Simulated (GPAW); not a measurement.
Crystal: CrB2.

```
CELL_PARAMETERS angstrom
2.97000 0.00000 0.00000
-1.48500 2.57210 0.00000
0.00000 0.00000 3.07000
ATOMIC_POSITIONS crystal
Cr 0.00000 0.00000 0.00000
B 0.66667 0.33333 0.50000
B 0.33333 0.66667 0.50000
```

Base run:

| Property | Result |
| --- | --- |
| Program | GPAW 26.7.0 |
| Functional | PBEsol |
| Potentials or basis | PAW data sets generated in the run's folder for this functional |
| Cutoff | 800 eV |
| Basis | pw |
| k mesh | 8 × 8 × 6 |
| Occupations | fermi-dirac, width 0.05 eV |
| Spin | collinear spin, ferromagnetic start |
| Starting moments | [3.0, 0.0, 0.0] μB |
| Hubbard terms | Cr d U = 3 eV |

Its results: pressure 11.0 GPa; net moment 2.47 μB per cell; site moments Cr +2.61; B -0.05 μB.

Problem. The run is repeated on the same cell with these changes: hubbard terms from Cr d U = 3 eV to Cr d U = 6 eV. What comes out?

Solution. Pressure 28.0 GPa; net moment 2.96 μB per cell; site moments Cr +3.19; B -0.07 μB.

Caveats: a cell with one magnetic atom can't hold antiferromagnetic order, which such compounds often take; the U is typed as a test and isn't derived for this compound; the pressure on the cell as given is tens of GPa (some runs).

Of two timed runs behind this (PBEsol+U band structure; inputs of 3 atoms), the shorter took 65 s of wall time and the longer 69 s, on one thread of Arm Neoverse V1. The hosts were shared, so the times are rough.
